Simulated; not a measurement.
## What is wrong with this input? (Hf₂Si)

The input below was meant for crystalline Hf₂Si, with r2SCAN, plane waves and PAW.

```yaml
crystal:
  lattice:
    - [-3.275352224, 3.275352224, 2.582823393]
    - [3.275352224, -3.275352224, 2.582823393]
    - [3.275352224, 3.275352224, -2.582823393]
  atoms:
    - { symbol: Hf, position: [1.0251, 2.2503, 2.5828] }
    - { symbol: Hf, position: [2.2503, -1.0251, 2.5828] }
    - { symbol: Hf, position: [2.2503, 1.0251, 0.0] }
    - { symbol: Hf, position: [1.0251, 4.3004, 0.0] }
    - { symbol: Si, position: [0.0, 0.0, 3.8742] }
    - { symbol: Si, position: [0.0, 0.0, 1.2914] }
basis:
  ecutwfc: 500
kpoints:
  mp_grid: { grid: [6, 6, 6] }
hamiltonian:
  xc: r2scan
scf:
  occupations: { method: gaussian, width: 0.1 }
  max_iter: 88
output:
  forces: true
  stress: true
  eigenvalues: true
```

Command:

```bash
dft run input.yaml --threads 1 --pin off --max-ram 2560MiB --backend cpu --events-out ev --progress --plain --runs-dir out
```

Output, shortened (HF is the Harris–Foulkes energy, dr2 the density residual in eV):

```text
Pseudopotential: Hf, paw, valence charge 26, recommended cutoff 500 eV (meta_gga)
Pseudopotential: Si, paw, valence charge 4, recommended cutoff 500 eV (meta_gga)
Crystal: 6 atoms, lattice volume = 110.833 Å³
Basis set: ecut = 500 eV, 2829 PW (Γ), exchange–correlation on 160×160×160 points (64 copies of the dense FFT grid, shifted against one another)
Bands: 68, of which v1, the nominal top of the filled ones, is band 56 counted from 1 (55 counted from 0)
Symmetry: 1 space group operations
Space group: P1 (ITA 1), of the structure as read, at distance tolerance 4.8e-5 Å
k-points: 112 of 216 (time reversal used)
PAW frozen core: Hf, regenerated for the run's functional (the file was generated under x = pbe(κ = 0.804, μ = 0.2195), c = pbe(β = 0.0667))
PAW frozen core: Si, regenerated for the run's functional (the file was generated under x = pbe(κ = 0.804, μ = 0.2195), c = pbe(β = 0.0667))
Initial density: superposition of atomic densities, corrected by the library's trained network
SCF iter   1: HF=-64769.453371 eV  Δρ=1.11e0  dr2=2.66e3  dr2_τ=1.57e2
SCF iter   2: HF=-66238.878634 eV  Δρ=2.30e0  dr2=8.65e3  dr2_τ=2.49e3  recentre
SCF iter   3: HF=-64411.422895 eV  Δρ=6.38e-1  dr2=6.72e2  dr2_τ=3.66e3
SCF iter   4: HF=-64170.305731 eV  Δρ=2.83e-1  dr2=8.73e1  dr2_τ=4.60e1
   ...
SCF iter  14: HF=-64124.791148 eV  Δρ=3.87e-5  dr2=1.74e-6  dr2_τ=8.25e-8
SCF iter  15: HF=-64124.791150 eV  Δρ=1.61e-5  dr2=4.09e-7  dr2_τ=1.72e-8
SCF iter  16: F=-64124.791150 eV  HF=-64124.791150 eV  Δρ=7.13e-6  dr2=7.71e-8  dr2_τ=1.18e-8
SCF 1 converged in 16 iterations: F = -64124.791150 eV  dr2 = 7.71e-8
SCF converged after 16 iterations
Free energy (F): -64124.791150 eV
E sigma→0 (E₀):  -64124.777502 eV
Entropy (-TS):   -0.027296 eV (-4.549 meV/atom)
Fermi energy:    17.389936 eV
--- Forces (eV/Å), atoms counted from 1 ---
  atom   1  Hf    30.35325469    -6.84852528     4.85839020
  atom   2  Hf   -13.03859810    19.55813252     2.44979939
  atom   3  Hf   -42.48719627   149.30366291    47.34078503
  atom   4  Hf    62.67556645   -20.51728135    18.37486048
  atom   5  Si   -10.09617369  -120.76961505   -71.74624959
  atom   6  Si   -27.40734734   -20.72613803    -1.27750397
--- Stress (GPa, compression-positive) ---
      247.825308     -93.958232     -11.285262
      -93.958226     336.205534      38.138306
      -11.285260      38.138306      59.130705
  P = ⅓ Tr σ = 214.3872 GPa (2143.872 kbar)
```

Task: Which fault does the input hold?
A. A key that the program doesn't know
B. A smearing wider than the gap allows
C. Cartesian positions typed as fractional ones
D. An SCF threshold too tight for the iterations allowed
E. One k-point for a metal

Result: C. The positions, taken modulo the cell, no longer form the crystal. The cure is fractional positions.

The change to the input (which also takes the mesh and iteration limit of the reference run):

```diff
 crystal:
   atoms:
-    - { symbol: Hf, position: [1.0251, 2.2503, 2.5828] }
-    - { symbol: Hf, position: [2.2503, -1.0251, 2.5828] }
-    - { symbol: Hf, position: [2.2503, 1.0251, 0.0] }
-    - { symbol: Hf, position: [1.0251, 4.3004, 0.0] }
-    - { symbol: Si, position: [0.0, 0.0, 3.8742] }
-    - { symbol: Si, position: [0.0, 0.0, 1.2914] }
+    - { symbol: Hf, position: [0.84351362, 0.65648638, 0.5] }
+    - { symbol: Hf, position: [0.34351362, 0.84351362, 0.18702724] }
+    - { symbol: Hf, position: [0.15648638, 0.34351362, 0.5] }
+    - { symbol: Hf, position: [0.65648638, 0.15648638, 0.81297276] }
+    - { symbol: Si, position: [0.75, 0.75, 0.0] }
+    - { symbol: Si, position: [0.25, 0.25, 0.0] }
 kpoints:
-  mp_grid: { grid: [6, 6, 6] }
+  mp_grid: { grid: [10, 10, 10] }
 scf:
-  max_iter: 88
```

With the mended input the run converges and gives a pressure of 0.45 GPa, a largest force of 0.012 eV/Å, no gap. The faulty run's energy lay 15.06 eV per atom higher.

The mended run took 95 s on 1 thread of Oxide Virtual Turin-like Processor (Zen 5) (shared host), peak memory 1.1 GiB.